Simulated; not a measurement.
CaAlF5 (C2/c) from a database structure, relaxed with r2SCAN: the symmetry is C2/c (No. 15, monoclinic); conventional cell a = 8.722 Å, b = 6.310 Å, c = 7.324 Å, β = 115.0°, 13.05 Å³ an atom. Around Ca lie 7 F at 2.21–2.49 Å; around Al lie 6 F at 1.76–1.87 Å; around F lie 1 Al at 1.76 Å and 1 Ca at 2.21 Å; around F lie 2 Al at 1.87 Å and 1 Ca at 2.49 Å; around F lie 1 Al at 1.81 Å and 2 Ca at 2.29–2.34 Å. The primitive cell holds 14 atoms in 182.74 Å³. The values are computed, spin-unpolarised, and not measurements.

Computed values: HSE06 (4×4×2) gives a least gap of 9.63 eV, direct. r2SCAN's ε∞ is 1.95.

(1) What is the density?

(2) At what wavelength does absorption set in by HSE06, excitons left aside?

(3) What refractive index and reflectivity at normal incidence follow, below the gap and above the phonons?

Answers

(1) The cell holds 2 Ca, 2 Al, 10 F: M = 2×40.078 + 2×26.982 + 10×18.998 = 324.10 u in V = 182.74 Å³. ρ = 1.66054 × M/V = 1.66054 × 324.10/182.74 = 2.945 g/cm³, for the static r2SCAN lattice.

(2) λ = 1239.84 eV nm/E: 129 nm for the least gap. That lies in the ultraviolet, so by this gap the crystal is transparent to visible light.

(3) n = √1.95 = 1.396; R = ((n − 1)/(n + 1))² = (0.396/2.396)² = 2.7 % a face.

The meshes of the hybrids are coarse, so their gaps aren't converged to the digits shown.

For a response run the program warns that the ground state's bands aren't all converged, so ε∞ carries an extra error.

Run times: 5 timed runs behind this (inputs of 14 atoms) took 8.1 to 52 s of wall time each (median 17 s), on one NVIDIA H100 GPU, with 2 threads of AMD EPYC 7R13 (Zen 3). For example: r2SCAN relaxation, 17 s; HSE06 single point, 48 s. This isn't a like-for-like benchmark. The hosts were shared with other jobs. The program was a development build.
